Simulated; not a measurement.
BeTe (P6_3mc) from a database structure, relaxed with r2SCAN in a plane-wave code. The symmetry is P6_3mc (No. 186, hexagonal); a = 3.987 Å, c = 6.581 Å in the conventional setting, 22.65 Å³ an atom. Be has 4 Te at 2.45–2.46 Å; Te has 4 Be at 2.45–2.46 Å.

The axes x, y and z are those of this cell:
```
CELL_PARAMETERS angstrom
3.98662 0.00000 0.00000
-1.99331 3.45251 0.00000
0.00000 0.00000 6.58138
ATOMIC_POSITIONS crystal
Be 0.66667 0.33333 0.50074
Be 0.33333 0.66667 0.00074
Te 0.66667 0.33333 0.87426
Te 0.33333 0.66667 0.37426
```

Unstrained: The PBE gap is indirect, 2.237 eV (Γ to M), below the direct gap of 2.739 eV at Γ. r2SCAN gives an indirect gap of 2.574 eV, from Γ to M; the least direct gap is 3.200 eV at Γ. With HSE06 the valence top lies at Γ and the conduction bottom at M, 2.917 eV higher; the smallest vertical gap, at Γ, is 3.531 eV. Meshes: PBE 12×12×4, r2SCAN 12×12×4, HSE06 6×6×4. Strains are changes of length per length. After each strain the atoms were relaxed again with r2SCAN within the symmetry that the strain leaves, so tilts or polar shifts that break it weren't tested; points keep the names that they have in the unstrained zone. Calculated for a static, non-magnetic cell.

**Question.** Estimate what uniaxial -2.91 % along y, other directions held does to the gap.

**Answer.** PBE: the gap goes from 2.237 to 1.906 eV (-0.331 eV); the M points, equivalent before, split by 325 meV, and the conduction bottom lies at those like (0, 1/2, 0); with r2SCAN the top three valence levels at Γ, grouped 2+1 from the top over 194 meV, become 1+1+1 over 434 meV. r2SCAN: the gap goes from 2.574 to 2.226 eV (-0.348 eV); the M points, equivalent before, split by 345 meV, and the conduction bottom lies at those like (0, 1/2, 0). HSE06: the gap goes from 2.917 to 2.570 eV (-0.347 eV); the M points, equivalent before, split by 338 meV, and the conduction bottom lies at those like (0, 1/2, 0). The r2SCAN energy rises by 7.3 meV an atom.

**Question.** Estimate what isotropic -1.35 % on every length does to the gap.

**Answer.** PBE: the gap goes from 2.237 to 2.161 eV (-0.076 eV); with r2SCAN the top three valence levels at Γ, grouped 2+1 from the top over 194 meV, become 2+1 over 218 meV. r2SCAN: the gap goes from 2.574 to 2.493 eV (-0.081 eV); the edges move from Γ → M to Γ → K. HSE06: the gap goes from 2.917 to 2.836 eV (-0.081 eV). The r2SCAN energy rises by 7.0 meV an atom.

**Question.** Apply biaxial -2.59 % in x and y, z held. How far does the gap move, against the unstrained cell?

**Answer.** PBE: the gap goes from 2.237 to 2.013 eV (-0.224 eV); the edges move from Γ → M to Γ → K; with r2SCAN the top three valence levels at Γ, grouped 2+1 from the top over 194 meV, become 2+1 over 463 meV. r2SCAN: the gap goes from 2.574 to 2.298 eV (-0.276 eV); the edges move from Γ → M to Γ → K. HSE06: the gap goes from 2.917 to 2.646 eV (-0.271 eV); the edges move from Γ → M to Γ → K. The r2SCAN energy rises by 15.1 meV an atom.

**Question.** Estimate what isotropic +3.83 % on every length does to the gap.

**Answer.** PBE: the gap goes from 2.237 to 2.405 eV (+0.168 eV); with r2SCAN the top three valence levels at Γ, grouped 2+1 from the top over 194 meV, become 2+1 over 137 meV. r2SCAN: the gap goes from 2.574 to 2.744 eV (+0.170 eV). HSE06: the gap goes from 2.917 to 3.097 eV (+0.180 eV). The r2SCAN energy rises by 49.6 meV an atom.

Spin-orbit coupling is left out, which matters wherever the heavy atoms make up the band edges.

The meshes of the hybrids are coarse, so their gaps aren't converged to the digits shown.

The splittings at Γ are without spin-orbit coupling, which regroups them where it is of like size or larger.

Wall time of the runs with 4 atoms in the input: PBE single point (5 runs), 3.3 to 6.6 s each; r2SCAN single point (5 runs), 7 to 14 s each; HSE06 single point (5 runs), 64 to 90 s each. They ran on 4 threads of Arm Neoverse V2. Launch command: `dft run input.yaml --threads 4 --pin off --max-ram 4608MiB --backend cpu --events-out ev --progress --plain --runs-dir out`. This isn't a like-for-like benchmark. The hosts were shared with other jobs. The program was a development build.
